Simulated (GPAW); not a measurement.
# AlNi3 (Pm-3m) in GPAW: a series of runs, part 2 of 2

GPAW 26.7.0.

## (3) Relaxation of cell and atoms, PBEsol, collinear spin, ferromagnetic start, target pressure 2 GPa, at which the enthalpy is minimised

File run.py:

```python
from ase import Atoms
from ase.filters import FrechetCellFilter
from ase.io import write
from ase.optimize import BFGS
from ase.units import GPa
from gpaw import GPAW, PW, setup_paths

setup_paths.insert(0, '.')

atoms = Atoms(['Ni', 'Ni', 'Ni', 'Al'],
              cell=[[3.5230547267, 0.0, 0.0],
                    [0.0, 3.5230547267, 0.0],
                    [0.0, 0.0, 3.5230547267]],
              scaled_positions=[[0.5, 0.5, 0.0],
                                [0.5, 0.0, 0.5],
                                [0.0, 0.5, 0.5],
                                [0.0, 0.0, 0.0]],
              pbc=True)
atoms.set_initial_magnetic_moments([1.0, 1.0, 1.0, 0.0])

calc = GPAW(mode=PW(600),
            xc='PBEsol',
            kpts={'size': (6, 6, 6), 'gamma': True},
            occupations={'name': 'fermi-dirac', 'width': 0.05},
            nbands=45,
            convergence={'density': 1e-05, 'forces': 0.0001},
            maxiter=150,
            txt='gpaw.txt')
atoms.calc = calc
opt = BFGS(FrechetCellFilter(atoms, scalar_pressure=2 * GPa), trajectory='relax.traj', logfile='-')
done = opt.run(fmax=0.02, steps=60)
calc.write('gs.gpw')
write('result.traj', atoms)
print('Converged:', done)
print('Cell:', atoms.cell.cellpar().round(4))
print('Volume:', round(atoms.get_volume(), 4))
print(atoms.get_scaled_positions().round(5))
```

Potentials or basis: PAW data sets generated in the run's folder for this functional, pw.

On the command line:

```sh
gpaw-setup -f PBEsol Al Ni
OMP_NUM_THREADS=1 python run.py
```

gpaw.txt:

```text
__  _  _
 | _ |_)|_||  |
 |__||  | ||/\| - 26.7.0

Input parameters:
  mode=PW(ecut=600.0),
  convergence={'density': 1e-05, 'forces': 0.0001},
  kpts=MonkhorstPack(size=(6, 6, 6), gamma=True),
  maxiter=150,
  nbands=45,
  occupations=Occupations(name='fermi-dirac', width=0.05),
  xc=XC(name='PBEsol')

Diagonalizing LCAO Hamiltonian
Converting LCAO to pw mode
   .--------.
  /|        |
 * |        |
 |Ni        |
 | .-Ni-----.
 |/   Ni   /
 Al-------*

Atoms  # Å, Bohr magnetons
|   | symbol |        x |        y |        z |    initial magnetic moments |
|---|--------|----------|----------|----------|-----------------------------|
| 0 |     Ni | 1.761527 | 1.761527 | 0.000000 | ( 0.0000,  0.0000,  1.0000) |
| 1 |     Ni | 1.761527 | 0.000000 | 1.761527 | ( 0.0000,  0.0000,  1.0000) |
| 2 |     Ni | 0.000000 | 1.761527 | 1.761527 | ( 0.0000,  0.0000,  1.0000) |
| 3 |     Al | 0.000000 | 0.000000 | 0.000000 | ( 0.0000,  0.0000,  0.0000) |

Unit cell  # Å
| periodic |        x |        y |        z |  lengths |    angles |
|----------|----------|----------|----------|----------|-----------|
|      yes | 3.523055 | 0.000000 | 0.000000 | 3.523055 | 90.000000 |
|      yes | 0.000000 | 3.523055 | 0.000000 | 3.523055 | 90.000000 |
|      yes | 0.000000 | 0.000000 | 3.523055 | 3.523055 | 90.000000 |
[... 303 lines left out ...]
|  0 |  E   |  1, 0, 0,  0, 1, 0,  0, 0, 1 |
|  1 |  σ   |  1, 0, 0,  0, 1, 0,  0, 0,-1 |
|  2 |  σ   |  1, 0, 0,  0, 0, 1,  0, 1, 0 |
|  3 |  C4  |  1, 0, 0,  0, 0, 1,  0,-1, 0 |
|  4 |  C4  |  1, 0, 0,  0, 0,-1,  0, 1, 0 |
|  5 |  σ   |  1, 0, 0,  0, 0,-1,  0,-1, 0 |
|  6 |  σ   |  1, 0, 0,  0,-1, 0,  0, 0, 1 |
|  7 |  C2  |  1, 0, 0,  0,-1, 0,  0, 0,-1 |
|  8 |  σ   |  0, 1, 0,  1, 0, 0,  0, 0, 1 |
[... 246 lines left out ...]
Forces  # eV/Ang
|        x |        y |        z |
|----------|----------|----------|
|  0.00000 |  0.00000 |  0.00000 |  # Ni   0
|  0.00000 | -0.00000 |  0.00000 |  # Ni   1
|  0.00000 | -0.00000 |  0.00000 |  # Ni   2
| -0.00000 | -0.00000 | -0.00000 |  # Al   3

Interpolating wave functions to new cell

        Ni
            Ni
             Ni
       Al

Atoms  # Å, Bohr magnetons
|   | symbol |        x |         y |        z |    initial magnetic moments |
|---|--------|----------|-----------|----------|-----------------------------|
| 0 |     Ni | 1.759814 |  1.759814 | 0.000000 | ( 0.0000,  0.0000,  0.2440) |
| 1 |     Ni | 1.759814 |  0.000000 | 1.759814 | ( 0.0000,  0.0000,  0.2440) |
| 2 |     Ni | 0.000000 |  1.759814 | 1.759814 | ( 0.0000,  0.0000,  0.2440) |
| 3 |     Al | 0.000000 | -0.000000 | 0.000000 | ( 0.0000,  0.0000, -0.0131) |

Unit cell  # Å
| periodic |         x |        y |        z |  lengths |    angles |
|----------|-----------|----------|----------|----------|-----------|
|      yes |  3.519629 | 0.000000 | 0.000000 | 3.519629 | 90.000000 |
|      yes | -0.000000 | 3.519629 | 0.000000 | 3.519629 | 90.000000 |
|      yes |  0.000000 | 0.000000 | 3.519629 | 3.519629 | 90.000000 |

Number of symmetries: 48
Symmetry operations  # r_c * U_cc + t_c -> r_c
|    | kind |            matrix            |
|----|------|------------------------------|
|  0 |  E   |  1, 0, 0,  0, 1, 0,  0, 0, 1 |
|  1 |  σ   |  1, 0, 0,  0, 1, 0,  0, 0,-1 |
|  2 |  σ   |  1, 0, 0,  0, 0, 1,  0, 1, 0 |
|  3 |  C4  |  1, 0, 0,  0, 0, 1,  0,-1, 0 |
|  4 |  C4  |  1, 0, 0,  0, 0,-1,  0, 1, 0 |
|  5 |  σ   |  1, 0, 0,  0, 0,-1,  0,-1, 0 |
|  6 |  σ   |  1, 0, 0,  0,-1, 0,  0, 0, 1 |
|  7 |  C2  |  1, 0, 0,  0,-1, 0,  0, 0,-1 |
|  8 |  σ   |  0, 1, 0,  1, 0, 0,  0, 0, 1 |
[... 250 lines left out ...]
Forces  # eV/Ang
|        x |        y |        z |
|----------|----------|----------|
|  0.00000 |  0.00000 |  0.00000 |  # Ni   0
|  0.00000 | -0.00000 |  0.00000 |  # Ni   1
| -0.00000 |  0.00000 |  0.00000 |  # Ni   2
|  0.00000 |  0.00000 | -0.00000 |  # Al   3

# Writing to gs.gpw (mode='')
```

stdout:

```text
Step          Energy          fmax
BFGS:    0      -29.186282        0.041506
BFGS:    1      -29.186329        0.035182
BFGS:    2      -29.186451        0.000953
Converged: True
Cell: [ 3.5196  3.5196  3.5196 90.     90.     90.    ]
Volume: 43.6004
[[0.5 0.5 0. ]
 [0.5 0.  0.5]
 [0.  0.5 0.5]
 [0.  0.  0. ]]
```

Wall time 1.9 min (1 thread of Arm Neoverse V2, shared host); peak memory 0.25 GiB.

Results:

```
Free energy                                            : -29.7307 eV
Relaxed volume                                         : 10.90 Å³/atom
Relaxed cell                                           : a = 3.520 Å, b = 3.520 Å, c = 3.520 Å, α = 90.00°, β = 90.00°, γ = 90.00°
Space group after relaxing (to 0.05 Å)                 : Pm-3m (No. 221)
Energy change on relaxing (the enthalpy is what falls) : +0.4 meV/atom
Ionic steps                                            : 3
Pressure after relaxing                                : 2.0 GPa
Band gap on the k mesh                                 : none (metal or under the smearing width)
Net moment                                             : 0.66 μB per cell
Site moments                                           : Ni +0.24; Al -0.01 μB
```

Step by step:
```csv
step,energy change (eV),largest force (eV/Å),pressure (GPa),volume (Å³)
1,0.0000,0.0000,1.39,43.73
2,0.0002,0.0000,1.48,43.71
3,0.0014,0.0000,2.01,43.60
```

Final structure:
```
CELL_PARAMETERS angstrom
3.51963 0.00000 0.00000
0.00000 3.51963 0.00000
0.00000 0.00000 3.51963
ATOMIC_POSITIONS crystal
Ni 0.50000 0.50000 0.00000
Ni 0.50000 0.00000 0.50000
Ni 0.00000 0.50000 0.50000
Al 0.00000 0.00000 0.00000
```

Caveat: each step starts from the last one's moments, so a moment once lost doesn't come back; the stock nickel data set gives pressures a few GPa off other programs; the real-space grid changes only in steps as the cell moves.

## (4) Relaxation of cell and atoms, PBEsol, collinear spin, ferromagnetic start, target pressure 5 GPa, at which the enthalpy is minimised

Edit run.py of step 3 so:

```diff
@@ -29,3 +29,3 @@
 atoms.calc = calc
-opt = BFGS(FrechetCellFilter(atoms, scalar_pressure=2 * GPa), trajectory='relax.traj', logfile='-')
+opt = BFGS(FrechetCellFilter(atoms, scalar_pressure=5 * GPa), trajectory='relax.traj', logfile='-')
 done = opt.run(fmax=0.02, steps=60)
```

On the command line:

```sh
gpaw-setup -f PBEsol Al Ni
OMP_NUM_THREADS=1 python run.py
```

Wall time 2.2 min (1 thread of Arm Neoverse V2, shared host); peak memory 0.29 GiB.

It converged, with:

- Free energy: -29.7174 eV
- Relaxed volume: 10.75 Å³/atom
- Relaxed cell: a = 3.504 Å, b = 3.504 Å, c = 3.504 Å, α = 90.00°, β = 90.00°, γ = 90.00°
- Space group after relaxing (to 0.05 Å): Pm-3m (No. 221)
- Energy change on relaxing (the enthalpy is what falls): +3.7 meV/atom
- Ionic steps: 3
- Pressure after relaxing: 5.1 GPa
- Band gap on the k mesh: none (metal or under the smearing width)
- Net moment: 0.65 μB per cell
- Site moments: Ni +0.24; Al -0.01 μB

Step by step:
```csv
step,energy change (eV),largest force (eV/Å),pressure (GPa),volume (Å³)
1,0.0000,0.0000,1.39,43.73
2,0.0013,0.0000,1.95,43.61
3,0.0147,0.0000,5.07,43.00
```

Final structure:
```
CELL_PARAMETERS angstrom
3.50350 0.00000 0.00000
0.00000 3.50350 0.00000
0.00000 0.00000 3.50350
ATOMIC_POSITIONS crystal
Ni 0.50000 0.50000 0.00000
Ni 0.50000 0.00000 0.50000
Ni 0.00000 0.50000 0.50000
Al 0.00000 0.00000 0.00000
```

Levels at points of the mesh, in eV from the Fermi level:
Spin up:
| k point | band 22 | band 23 | band 24 | band 25 | band 26 | band 27 | band 28 | band 29 | band 30 | band 31 |
| --- | --- | --- | --- | --- | --- | --- | --- | --- | --- | --- |
| (0.00, 0.00, 0.00) | -0.22 | -0.01 | -0.01 | -0.01 | 0.77 | 0.77 | 0.77 | 6.89 | 6.89 | 7.83 |
| (0.50, 0.00, 0.00) | -1.28 | -1.24 | -1.09 | -0.49 | -0.01 | 5.67 | 5.67 | 5.79 | 5.79 | 6.64 |
| (0.50, 0.50, 0.00) | -1.38 | -1.29 | -1.02 | -0.98 | -0.60 | 0.97 | 0.97 | 8.36 | 8.36 | 8.62 |
| (0.50, 0.50, 0.50) | -1.37 | -1.10 | -1.10 | -0.45 | -0.21 | -0.21 | -0.21 | 3.83 | 4.29 | 4.29 |
Spin down:
| k point | band 23 | band 24 | band 25 | band 26 | band 27 | band 28 |
| --- | --- | --- | --- | --- | --- | --- |
| (0.00, 0.00, 0.00) | 0.37 | 0.37 | 0.37 | 0.74 | 0.74 | 0.74 |
| (0.50, 0.00, 0.00) | -1.01 | -0.88 | -0.31 | 0.37 | 5.72 | 5.72 |
| (0.50, 0.50, 0.00) | -1.17 | -0.80 | -0.66 | -0.47 | 1.23 | 1.23 |
| (0.50, 0.50, 0.50) | -0.92 | -0.92 | -0.46 | 0.12 | 0.12 | 0.12 |

Caveat: each step starts from the last one's moments, so a moment once lost doesn't come back; the stock nickel data set gives pressures a few GPa off other programs; the real-space grid changes only in steps as the cell moves.

## (5) The runs side by side

| cell | target pressure | gap on the mesh (eV) | pressure (GPa) | moment (μB) |
| --- | --- | --- | --- | --- |
| relaxed | - | none | 0.0 | 0.67 |
| relaxed to 2 GPa | 2 GPa | none | 2.0 | 0.66 |
| relaxed to 5 GPa | 5 GPa | none | 5.1 | 0.65 |

Alike in all rows: task relaxation of cell and atoms; level PBEsol; potentials or basis PAW data sets generated in the run's folder for this functional, pw; spin collinear, ferromagnetic start; k mesh 6 × 6 × 6; cutoff (eV) 600; smearing fermi-dirac 0.05 eV.

Caveats: each step starts from the last one's moments, so a moment once lost doesn't come back; the stock nickel data set gives pressures a few GPa off other programs; the real-space grid changes only in steps as the cell moves.

Absolute energies hang on the potentials; compare differences alone.
